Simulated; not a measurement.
PdAu:

```xyz
2
Lattice="1.4262 0.8234 4.6119 -1.4262 0.8234 4.6119 0.0000 -1.6469 4.6119" Properties=species:S:1:pos:R:3 pbc="T T T"
Au    0.0000    0.0000    0.0000
Pd    0.0000    0.0000    6.9178
```

The cell comes from a database or a generator and needn't be the stable form of this composition.

Base run:

| Quantity | Value |
| --- | --- |
| Program | unnamed code |
| Functional | PBEsol |
| Potentials or basis | all-electron LAPW, scalar-relativistic |
| Cutoff | 254 eV (chosen from the basis error) |
| Basis error allowed | 0.001 eV/atom |
| k mesh | 11 × 11 × 11 |
| Occupations | fermi-dirac, width 0.05 eV |
| Spin | no spin polarisation |

Its results: pressure -5.6 GPa.

Problem. The run is repeated on the same cell with these changes: functional from PBEsol to PBE. What comes out?

Solution. Pressure 3.4 GPa.

PBE binds less tightly than PBEsol, so the same cell stands under more pressure.

Wall time of the runs with 2 atoms in the input: PBE band structure, 2.3 min; PBEsol band structure, 2.6 min. They ran on one thread of Intel Xeon at 2.5 GHz (Skylake/Cascade Lake). This isn't a like-for-like benchmark. The hosts were shared, and the program was a development build.
